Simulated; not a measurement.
GeSe:

```
Se Ge
1.0
     0.00000    2.80845    2.80845
     2.80845    0.00000    2.80845
     2.80845    2.80845    0.00000
Se Ge
1 1
Direct
  0.50000 0.50000 0.50000
  0.00000 0.00000 0.00000
```

Measurements of this composition are mostly on another form, of space group No. 62.

```yaml
Program: an electronic-structure code
Task: relaxation of cell and atoms
Functional: revPBE
Potentials_or_basis: all-electron LAPW, scalar-relativistic
Basis_error_allowed: 0.001 eV/atom
k_mesh: 8 × 8 × 8
Occupations: fermi-dirac, width 0.05 eV
Spin: no spin polarisation
```

At the start: volume 22.15 Å³/atom.

Q: Where does the relaxation end?

A: Over 5 steps the energy falls by 8.7 meV/atom and the volume is 23.21 Å³/atom (+4.8 %); space group Fm-3m (No. 225, to 0.05 Å).

The path:
| step | energy change (eV) | largest force (eV/Å) | volume (Å³) |
| --- | --- | --- | --- |
| 1 | 0.0000 | 0.0000 | 44.30 |
| 2 | -0.0132 | 0.0000 | 47.55 |
| 3 | -0.0175 | 0.0000 | 46.51 |
| 4 | -0.0175 | 0.0000 | 46.42 |
| 5 | -0.0175 | 0.0000 | 46.42 |

Final structure:
```
CELL_PARAMETERS angstrom
0.00000 2.85255 2.85255
2.85255 0.00000 2.85255
2.85255 2.85255 0.00000
ATOMIC_POSITIONS crystal
Se 0.50000 0.50000 0.50000
Ge 0.00000 0.00000 0.00000
```

Run time: the revPBE cell relaxation behind this (2 atoms in its input) took 28 s (wall time) on one thread of Arm Neoverse V1, with a peak memory of 0.29 GiB. The command was `dft run input.yaml --threads 1 --pin off --max-ram 3072MiB --backend cpu --events-out ev --progress --plain --runs-dir out`. The host was shared, so the time is rough. The program was a development build.
